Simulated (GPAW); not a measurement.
Runs of GPAW 26.7.0 on ZrS2. The structure is trigonal, space group P-3m1 (No. 164). The conventional cell has a = 3.691 Å, b = 3.691 Å, c = 6.041 Å, α = 90.00°, β = 90.00°, γ = 120.00°. Zr (site symmetry -3m) is surrounded by 6 S at 2.57 Å. S (site symmetry 3m) has 3 Zr at 2.57 Å as nearest neighbours. The cell is a database's computed one.

```tsv
level	potentials or basis	k mesh	optimizer	fmax	max steps	eigensolver	gap on the mesh (eV)	pressure (GPa)	relaxed volume (Å³/atom)	largest force (eV/Å)
revPBE	the program's PAW data sets (release 1.2.1) made for this functional, pw	8 × 8 × 5	BFGS	0.01 eV/Å	60	-	(c)	0.0	(a)	-
revPBE+D3(BJ)	the program's PAW data sets (release 1.2.1) made for this functional, pw	6 × 6 × 3	LBFGS	0.05 eV/Å	100	-	0.56	-0.1	20.95	0.01
OLYP	PAW data sets generated in the run's folder for this functional, pw	6 × 6 × 3	BFGS	0.02 eV/Å	60	davidson	1.39	0.0	32.05	0.01
PBE	GPAW PAW data sets (gpaw-data 1.2.1), pw	8 × 8 × 5	BFGS	0.05 eV/Å	60	-	1.14	0.1	(b)	0.02
PBE+D4	GPAW PAW data sets (gpaw-data 1.2.1), pw	6 × 6 × 3	BFGS	0.05 eV/Å	60	-	0.85	0.0	22.27	0.01
```

Alike in all rows: task relaxation of cell and atoms; no spin polarisation; cell relaxed; cutoff (eV) 600; smearing fermi-dirac 0.05 eV.

Fill in the values left out.

(a) 30.58; (b) 25.57; (c) 1.26.

Caveats: the real-space grid changes only in steps as the cell moves; an odd mesh through Γ misses points on the zone boundary, where band edges often lie; the volume moved by over 15 % at a fixed basis, so the end points are rough (some runs); this functional lacks dispersion, which binds the layers, so the pressure and a relaxed spacing across them are unreliable, and here the layers came unbound (some runs); this functional lacks dispersion, which binds the layers, so the pressure and a relaxed spacing across them are unreliable (some runs).

A k mesh can miss the band edges, and the runs leave out spin-orbit coupling on Zr.

Not every run made on this cell is shown here.

Wall time of the runs with 3 atoms in the input, where recorded: revPBE+D3(BJ) cell relaxation, 2.3 min; OLYP cell relaxation, 3.2 min; PBE cell relaxation, 6.3 min; revPBE cell relaxation, 8.4 min. They ran on one thread of Arm Neoverse V2 or Intel Xeon Platinum 8488C (Sapphire Rapids). The times give a sense of scale, and aren't a controlled comparison. The hosts were shared, so the times are rough.
